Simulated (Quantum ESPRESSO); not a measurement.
# CaMn2P2 (P-3m1) in Quantum ESPRESSO: notebook, part 2 of 2

Quantum ESPRESSO 7.5.

**6. Single point, PBE, collinear spin, ferromagnetic start, 17.25 Å³/atom**

pw.in reads:

```
&CONTROL
  calculation = 'scf'
  prefix = 'pwscf'
  outdir = './tmp'
  pseudo_dir = './pseudo'
  tprnfor = .true.
  tstress = .true.
  disk_io = 'nowf'
/
&SYSTEM
  ibrav = 0
  nat = 5
  ntyp = 3
  ecutwfc = 45
  ecutrho = 360
  nbnd = 37
  occupations = 'smearing'
  smearing = 'fd'
  degauss = 0.00367493
  nspin = 2
  starting_magnetization(1) = 0.2667
  starting_magnetization(2) = 0
  starting_magnetization(3) = 0
/
&ELECTRONS
  conv_thr = 1d-09
  electron_maxstep = 120
  mixing_beta = 0.3
/
ATOMIC_SPECIES
Mn    54.9380 mn_pbe_v1.5.uspp.F.UPF
Ca    40.0780 ca_pbe_v1.uspp.F.UPF
P     30.9738 p_pbe_v1.5.uspp.F.UPF
CELL_PARAMETERS angstrom
   3.8196849613    0.0000000000    0.0000000000
  -1.9098424806    3.3079442109    0.0000000000
   0.0000000000    0.0000000000    6.8266575208
ATOMIC_POSITIONS crystal
Mn     0.6666666667    0.3333333333    0.3833500000
Mn     0.3333333333    0.6666666667    0.6166500000
Ca     0.0000000000    0.0000000000    0.0000000000
P      0.3333333333    0.6666666667    0.2819950000
P      0.6666666667    0.3333333333    0.7180050000
K_POINTS automatic
8 8 4 0 0 0
```

Potentials or basis: GBRV 1.5 PBE.

Started as:

```
$ OMP_NUM_THREADS=1 mpirun -n 2 pw.x -nk 2 -in pw.in > pw.out
```

Hardware: 2 MPI ranks of Arm Neoverse V2, shared host.

Results (log left out):

- Free energy: -7192.4295 eV
- Pressure: -2.0 GPa
- Largest force: 0.080 eV/Å
- Band gap on the k mesh: none (metal or under the smearing width)
- Net moment: 4.14 μB per cell
- Absolute moment: 4.69 μB per cell
- Site moments: Mn +1.99; Ca +0.00; P -0.09 μB
- Valence electrons inside the program's atomic spheres: Mn 12.87; Ca 8.36; P 2.72

Caveat: only a ferromagnetic start was run, and an antiferromagnetic order may lie lower in energy.

**7. Single point, PBE, collinear spin, ferromagnetic start, 17.59 Å³/atom**

Edit pw.in of step 6 so:

```diff
@@ -34,5 +34,5 @@
 CELL_PARAMETERS angstrom
-   3.8196849613    0.0000000000    0.0000000000
-  -1.9098424806    3.3079442109    0.0000000000
-   0.0000000000    0.0000000000    6.8266575208
+   3.8444888054    0.0000000000    0.0000000000
+  -1.9222444027    3.3294249700    0.0000000000
+   0.0000000000    0.0000000000    6.8709877079
 ATOMIC_POSITIONS crystal
```

Started as:

```
$ OMP_NUM_THREADS=1 mpirun -n 2 pw.x -nk 2 -in pw.in > pw.out
```

It converged, with:

```
Free energy                                           : -7192.4016 eV
Pressure                                              : -3.5 GPa
Largest force                                         : 0.152 eV/Å
Band gap on the k mesh                                : none (metal or under the smearing width)
Net moment                                            : 4.32 μB per cell
Absolute moment                                       : 4.89 μB per cell
Site moments                                          : Mn +2.08; Ca +0.00; P -0.09 μB
Valence electrons inside the program's atomic spheres : Mn 12.89; Ca 8.36; P 2.75
```

Caveat: only a ferromagnetic start was run, and an antiferromagnetic order may lie lower in energy.

**8. Single point, PBE, collinear spin, ferromagnetic start, 17.93 Å³/atom**

Edit pw.in of step 7 so:

```diff
@@ -34,5 +34,5 @@
 CELL_PARAMETERS angstrom
-   3.8444888054    0.0000000000    0.0000000000
-  -1.9222444027    3.3294249700    0.0000000000
-   0.0000000000    0.0000000000    6.8709877079
+   3.8689766554    0.0000000000    0.0000000000
+  -1.9344883277    3.3506320703    0.0000000000
+   0.0000000000    0.0000000000    6.9147531408
 ATOMIC_POSITIONS crystal
```

Started as:

```
$ OMP_NUM_THREADS=1 mpirun -n 2 pw.x -nk 2 -in pw.in > pw.out
```

Hardware: 2 MPI ranks of Arm Neoverse V2, shared host.

The run converged. Its results:

```
Free energy                                           : -7192.3590 eV
Pressure                                              : -4.8 GPa
Largest force                                         : 0.223 eV/Å
Band gap on the k mesh                                : none (metal or under the smearing width)
Net moment                                            : 4.48 μB per cell
Absolute moment                                       : 5.07 μB per cell
Site moments                                          : Mn +2.15; Ca +0.00; P -0.09 μB
Valence electrons inside the program's atomic spheres : Mn 12.91; Ca 8.37; P 2.78
```

Caveat: only a ferromagnetic start was run, and an antiferromagnetic order may lie lower in energy.

**9. Equation of state, PBE, collinear spin, ferromagnetic start**

Potentials or basis: GBRV 1.5 PBE.

No new run: the results of the series are fitted here.

What came out:

```
Equilibrium volume                        : 16.86 Å³/atom
Bulk modulus at fixed shape and positions : 90 GPa
Pressure derivative of the bulk modulus   : 6.3 (rough: it moves with the points fitted)
```

Energy against volume, from the lowest point:
| volume (Å³/atom) | energy (meV/atom) |
| --- | --- |
| 15.898 | 17.65 |
| 16.237 | 6.90 |
| 16.575 | 1.30 |
| 16.913 | 0.00 |
| 17.251 | 2.37 |
| 17.590 | 7.96 |
| 17.928 | 16.48 |

Caveat: the cell was scaled at fixed shape and fractional positions, which overstates the stiffness of a crystal with free parameters, most of all of layers and chains.

**10. Band structure, PBE, collinear spin, ferromagnetic start**

pw.in reads:

```
&CONTROL
  calculation = 'scf'
  prefix = 'pwscf'
  outdir = './tmp'
  pseudo_dir = './pseudo'
  tprnfor = .true.
  tstress = .true.
  disk_io = 'low'
/
&SYSTEM
  ibrav = 0
  nat = 5
  ntyp = 3
  ecutwfc = 65
  ecutrho = 780
  nbnd = 37
  occupations = 'smearing'
  smearing = 'fd'
  degauss = 0.00367493
  nspin = 2
  starting_magnetization(1) = 0.2667
  starting_magnetization(2) = 0
  starting_magnetization(3) = 0
/
&ELECTRONS
  conv_thr = 1d-09
  electron_maxstep = 120
  mixing_beta = 0.3
/
ATOMIC_SPECIES
Mn    54.9380 mn_pbe_v1.5.uspp.F.UPF
Ca    40.0780 Ca_pbe_v1.uspp.F.UPF
P     30.9738 P.pbe-n-rrkjus_psl.1.0.0.UPF
CELL_PARAMETERS bohr
   7.1706691997    0.0000000000    0.0000000000
  -3.5853345998    6.2099816891    0.0000000000
   0.0000000000    0.0000000000   12.8156388073
ATOMIC_POSITIONS bohr
Mn     3.5853346002    2.0699938962    4.9128751368
Mn    -0.0000000004    4.1399877929    7.9027636705
Ca     0.0000000000    0.0000000000    0.0000000000
P     -0.0000000004    4.1399877929    3.6139460655
P      3.5853346002    2.0699938962    9.2016927419
K_POINTS automatic
8 8 4 0 0 0
```

bands.in reads:

```
&CONTROL
  calculation = 'bands'
  prefix = 'pwscf'
  outdir = './tmp'
  pseudo_dir = './pseudo'
  disk_io = 'low'
  verbosity = 'high'
/
&SYSTEM
  ibrav = 0
  nat = 5
  ntyp = 3
  ecutwfc = 65
  ecutrho = 780
  nbnd = 37
  occupations = 'smearing'
  smearing = 'fd'
  degauss = 0.00367493
  nspin = 2
  starting_magnetization(1) = 0.2667
  starting_magnetization(2) = 0
  starting_magnetization(3) = 0
/
&ELECTRONS
  conv_thr = 1d-08
  electron_maxstep = 120
  mixing_beta = 0.3
  diago_full_acc = .true.
/
ATOMIC_SPECIES
Mn    54.9380 mn_pbe_v1.5.uspp.F.UPF
Ca    40.0780 Ca_pbe_v1.uspp.F.UPF
P     30.9738 P.pbe-n-rrkjus_psl.1.0.0.UPF
CELL_PARAMETERS bohr
   7.1706691997    0.0000000000    0.0000000000
  -3.5853345998    6.2099816891    0.0000000000
   0.0000000000    0.0000000000   12.8156388073
ATOMIC_POSITIONS bohr
Mn     3.5853346002    2.0699938962    4.9128751368
Mn    -0.0000000004    4.1399877929    7.9027636705
Ca     0.0000000000    0.0000000000    0.0000000000
P     -0.0000000004    4.1399877929    3.6139460655
P      3.5853346002    2.0699938962    9.2016927419
K_POINTS crystal
60
 0.0000000000  0.0000000000  0.0000000000 1
 0.0625000000  0.0000000000  0.0000000000 1
 0.1250000000  0.0000000000  0.0000000000 1
 0.1875000000  0.0000000000  0.0000000000 1
 0.2500000000  0.0000000000  0.0000000000 1
 0.3125000000  0.0000000000  0.0000000000 1
 0.3750000000  0.0000000000  0.0000000000 1
 0.4375000000  0.0000000000  0.0000000000 1
 0.5000000000  0.0000000000  0.0000000000 1
 0.4583333333  0.0833333333  0.0000000000 1
 0.4166666667  0.1666666667  0.0000000000 1
 0.3750000000  0.2500000000  0.0000000000 1
 0.3333333333  0.3333333333  0.0000000000 1
 0.2962962963  0.2962962963  0.0000000000 1
 0.2592592593  0.2592592593  0.0000000000 1
 0.2222222222  0.2222222222  0.0000000000 1
 0.1851851852  0.1851851852  0.0000000000 1
 0.1481481481  0.1481481481  0.0000000000 1
 0.1111111111  0.1111111111  0.0000000000 1
 0.0740740741  0.0740740741  0.0000000000 1
 0.0370370370  0.0370370370  0.0000000000 1
 0.0000000000  0.0000000000  0.0000000000 1
 0.0000000000  0.0000000000  0.1250000000 1
 0.0000000000  0.0000000000  0.2500000000 1
 0.0000000000  0.0000000000  0.3750000000 1
 0.0000000000  0.0000000000  0.5000000000 1
 0.0625000000  0.0000000000  0.5000000000 1
 0.1250000000  0.0000000000  0.5000000000 1
 0.1875000000  0.0000000000  0.5000000000 1
 0.2500000000  0.0000000000  0.5000000000 1
 0.3125000000  0.0000000000  0.5000000000 1
 0.3750000000  0.0000000000  0.5000000000 1
 0.4375000000  0.0000000000  0.5000000000 1
 0.5000000000  0.0000000000  0.5000000000 1
 0.4666666667  0.0666666667  0.5000000000 1
 0.4333333333  0.1333333333  0.5000000000 1
 0.4000000000  0.2000000000  0.5000000000 1
 0.3666666667  0.2666666667  0.5000000000 1
 0.3333333333  0.3333333333  0.5000000000 1
 0.3030303030  0.3030303030  0.5000000000 1
 0.2727272727  0.2727272727  0.5000000000 1
 0.2424242424  0.2424242424  0.5000000000 1
 0.2121212121  0.2121212121  0.5000000000 1
 0.1818181818  0.1818181818  0.5000000000 1
 0.1515151515  0.1515151515  0.5000000000 1
 0.1212121212  0.1212121212  0.5000000000 1
 0.0909090909  0.0909090909  0.5000000000 1
 0.0606060606  0.0606060606  0.5000000000 1
 0.0303030303  0.0303030303  0.5000000000 1
 0.0000000000  0.0000000000  0.5000000000 1
 0.5000000000  0.0000000000  0.5000000000 1
 0.5000000000  0.0000000000  0.3750000000 1
 0.5000000000  0.0000000000  0.2500000000 1
 0.5000000000  0.0000000000  0.1250000000 1
 0.5000000000  0.0000000000  0.0000000000 1
 0.3333333333  0.3333333333  0.0000000000 1
 0.3333333333  0.3333333333  0.1250000000 1
 0.3333333333  0.3333333333  0.2500000000 1
 0.3333333333  0.3333333333  0.3750000000 1
 0.3333333333  0.3333333333  0.5000000000 1
```

Potentials or basis: SSSP 1.3 efficiency PBE.

Started as:

```
$ OMP_NUM_THREADS=1 mpirun -n 2 pw.x -nk 2 -in pw.in > pw.out
$ OMP_NUM_THREADS=1 mpirun -n 2 pw.x -nk 2 -in bands.in > bands.out
```

pw.out:

```text
This program is part of the open-source Quantum ESPRESSO suite
     for quantum simulation of materials; please cite
[... 6 lines left out ...]
     using ibrav=0 with symmetry is DISCOURAGED, use correct ibrav instead

     K-points division:     npool     =       2
     Subspace diagonalization in iterative solution of the eigenvalue problem:
     a serial algorithm will be used

     G-vector sticks info
     --------------------
     sticks:   dense  smooth     PW     G-vecs:    dense   smooth      PW
     Sum        2749     925    265               209909    40469    6299

     Using Slab Decomposition

     bravais-lattice index     =            0
     lattice parameter (alat)  =       7.1707  a.u.
     unit-cell volume          =     570.6769 (a.u.)^3
     number of atoms/cell      =            5
     number of atomic types    =            3
     number of electrons       =        50.00
     number of Kohn-Sham states=           37
     kinetic-energy cutoff     =      65.0000  Ry
     charge density cutoff     =     780.0000  Ry
[... 863 lines left out ...]

     the Fermi energy is    11.0348 ev

!    total energy              =    -525.68974570 Ry
     estimated scf accuracy    <          7.4E-10 Ry
     smearing contrib. (-TS)   =      -0.00209217 Ry
     internal energy E=F+TS    =    -525.68765353 Ry

     The total energy is F=E-TS. E is the sum of the following terms:
     one-electron contribution =    -340.26399955 Ry
     hartree contribution      =     188.77456845 Ry
     xc contribution           =     -74.02711480 Ry
     ewald contribution        =    -300.17110763 Ry

     total magnetization       =     3.95 Bohr mag/cell
     absolute magnetization    =     4.48 Bohr mag/cell

     convergence has been achieved in  16 iterations

     Forces acting on atoms (cartesian axes, Ry/au):

     atom    1 type  1   force =     0.00000000    0.00000000    0.00120085
     atom    2 type  1   force =     0.00000000    0.00000000   -0.00120085
     atom    3 type  2   force =     0.00000000   -0.00000000    0.00000000
     atom    4 type  3   force =     0.00000000    0.00000000   -0.00015953
     atom    5 type  3   force =    -0.00000000   -0.00000000    0.00015953

     Total force =     0.001713     Total SCF correction =     0.000088

     Computing stress (Cartesian axis) and pressure

          total   stress  (Ry/bohr**3)                   (kbar)     P=       -2.22
  -0.00001076   0.00000000   0.00000000           -1.58        0.00        0.00
   0.00000000  -0.00001076   0.00000000            0.00       -1.58        0.00
   0.00000000   0.00000000  -0.00002377            0.00        0.00       -3.50

=------------------------------------------------------------------------------=
   JOB DONE.
=------------------------------------------------------------------------------=
```

bands.out:

```text
This program is part of the open-source Quantum ESPRESSO suite
     for quantum simulation of materials; please cite
         "P. Giannozzi et al., J. Phys.:Condens. Matter 21 395502 (2009);
         "P. Giannozzi et al., J. Phys.:Condens. Matter 29 465901 (2017);
         "P. Giannozzi et al., J. Chem. Phys. 152 154105 (2020);
[... 1463 lines left out ...]
     7.0014   7.1127   8.2631   8.2631   9.7832  10.3006  10.6803  10.6803
    11.3735  12.0186  12.0186  12.7788  12.7788  13.6036  14.9830  14.9830
    15.8628  17.1165  17.1165  17.9179  17.9200

=------------------------------------------------------------------------------=
   JOB DONE.
=------------------------------------------------------------------------------=
```

What came out:

```
Free energy                                           : -7152.3734 eV
Pressure                                              : -0.2 GPa
Largest force                                         : 0.031 eV/Å
Band gap on the k mesh                                : none (metal or under the smearing width)
Net moment                                            : 3.95 μB per cell
Absolute moment                                       : 4.48 μB per cell
Site moments                                          : Mn +1.90; Ca -0.00; P -0.08 μB
Valence electrons inside the program's atomic spheres : Mn 12.85; Ca 8.36; P 2.69
```

Forces in eV/Å, atoms in the order of the input:
```
Mn   0.000  0.000  0.031
Mn   0.000  0.000 -0.031
Ca   0.000  0.000  0.000
P    0.000  0.000 -0.004
P    0.000  0.000  0.004
```

Stress tensor (GPa, compression positive):
```
-0.16  0.00  0.00
 0.00 -0.16  0.00
 0.00  0.00 -0.35
```

Levels at the corners of the path, in eV from the Fermi level:
Spin up:
```
point  band 23  band 24  band 25  band 26  band 27  band 28  band 29  band 30  band 31  band 32
    Γ    -1.24    -0.78    -0.78     1.40     1.40     2.03     2.41     2.75     2.75     3.65
    M    -1.89    -1.45    -0.94    -0.87    -0.77    -0.63     0.13     1.50     3.19     4.83
    K    -1.56    -1.56    -1.48    -0.86    -0.86    -0.15    -0.15     1.41     4.45     4.45
    Γ    -1.24    -0.78    -0.78     1.40     1.40     2.03     2.41     2.75     2.75     3.65
    A    -1.24    -0.87    -0.87     0.51     1.53     1.53     2.15     2.15     3.71     3.82
    L    -1.87    -1.55    -0.93    -0.92    -0.87    -0.44     0.98     1.90     2.33     4.24
    H    -1.59    -1.59    -1.54    -0.93    -0.93     0.29     0.29     1.11     3.56     3.56
    A    -1.24    -0.87    -0.87     0.51     1.53     1.53     2.15     2.15     3.71     3.82
    L    -1.87    -1.55    -0.93    -0.92    -0.87    -0.44     0.98     1.90     2.33     4.24
    M    -1.89    -1.45    -0.94    -0.87    -0.77    -0.63     0.13     1.50     3.19     4.83
    K    -1.56    -1.56    -1.48    -0.86    -0.86    -0.15    -0.15     1.41     4.45     4.45
    H    -1.59    -1.59    -1.54    -0.93    -0.93     0.29     0.29     1.11     3.56     3.56
```
Spin down:
```csv
point,band 21,band 22,band 23,band 24,band 25,band 26
Γ,-0.67,-0.67,0.63,0.88,0.88,2.21
M,-1.13,-0.89,-0.30,0.29,0.39,0.75
K,-1.36,-0.76,-0.11,-0.11,0.45,0.80
Γ,-0.67,-0.67,0.63,0.88,0.88,2.21
A,-0.50,-0.50,0.68,0.68,0.75,1.28
L,-0.96,-0.88,-0.35,-0.12,0.65,0.74
H,-1.25,-0.73,-0.35,-0.35,0.34,0.98
A,-0.50,-0.50,0.68,0.68,0.75,1.28
L,-0.96,-0.88,-0.35,-0.12,0.65,0.74
M,-1.13,-0.89,-0.30,0.29,0.39,0.75
K,-1.36,-0.76,-0.11,-0.11,0.45,0.80
H,-1.25,-0.73,-0.35,-0.35,0.34,0.98
```

Caveat: only a ferromagnetic start was run, and an antiferromagnetic order may lie lower in energy.

**11. Against experiment**

Step 10. Against the measured gap of CaMn2P2, 0.088 eV (from transport; “First-order transitions at the Neel temperatures of trigonal SrMn2P2 and CaMn2P2 single crystals containing corrugated-honeycomb Mn sublattices”, 2021, arxiv:2105.02394), the calculated 0.00 eV is off by -0.09 eV. The value is that of PBE on a finite k mesh, which can miss the band edges, without temperature or zero-point motion. Semilocal functionals fall short of measured gaps as a rule. The run's magnetic order (collinear spin, ferromagnetic start) needn't be the measured crystal's. The cell is a database's relaxed one, not the measured one, which moves gaps too.
